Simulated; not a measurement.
# Ti2CuNi under changes of volume

One of the cells (13.813 Å³/atom); the others are scaled copies at fixed shape and fractional positions:

```xyz
4
Lattice="2.8737 0.0000 0.0000 0.0000 4.2511 0.0000 0.0000 0.0000 4.5226" Properties=species:S:1:pos:R:3 pbc="T T T"
Cu    0.0000    2.1256    1.4025
Ni    0.0000    0.0000    3.1184
Ti    1.4369    2.1256    3.5247
Ti    1.4369    0.0000    0.9997
```

The cell comes from a database or a generator and needn't be the stable form of this composition.

- Program: an electronic-structure code
- Functional: PBEsol
- Potentials or basis: all-electron LAPW, scalar-relativistic
- Cutoff: 286 eV (chosen from the basis error)
- Basis error allowed: 0.001 eV/atom
- k mesh: 9 × 6 × 6
- Occupations: fermi-dirac, width 0.05 eV
- Spin: collinear spin, ferromagnetic start
- Starting moments: [0.6, 1.0, 1.0, 1.0] μB

```csv
volume (Å³/atom),energy over the lowest point (meV/atom),pressure (GPa),largest force (eV/Å)
12.984,?,?,?
13.260,0.96,2.4,0.137
13.536,0.00,-1.0,0.129
13.813,4.60,-4.1,0.152
14.089,14.20,-6.8,0.173
14.365,28.26,-9.3,0.193
14.641,46.32,-11.5,0.210
```

Question: What does the run at 12.984 Å³/atom give?

Answer: Energy over the lowest point 8.12 meV/atom; pressure 6.2 GPa; largest force 0.209 eV/Å.

Worked out: A Birch-Murnaghan fit of order 3 (a polynomial in V^(-2/3)) to the other rows has its minimum at 13.44 Å³/atom with B0 = V·E''(V) = 163 GPa and B' = 4.3 at fixed shape and positions, which overstates the stiffness. It gives 8.13 meV/atom at 12.984 Å³/atom, against the run's 8.12, and -dE/dV = 6.1 GPa, against 6.2.

Energies are extrapolated to zero smearing.

Caveats: the starting moments weren't kept.

The runs don't all hold the same shells in valence.

Timing: 7 timed runs behind this (PBEsol single point; inputs of 4 atoms) took 29 to 36 s of wall time each (median 33 s), on 4 threads of AMD EPYC 9R45 (Zen 5). Launch command: `dft run input.yaml --threads 4 --pin off --max-ram 12288MiB --backend cpu --events-out ev --progress --plain --runs-dir out`. The hosts were shared, so the times are rough. The program was a development build.
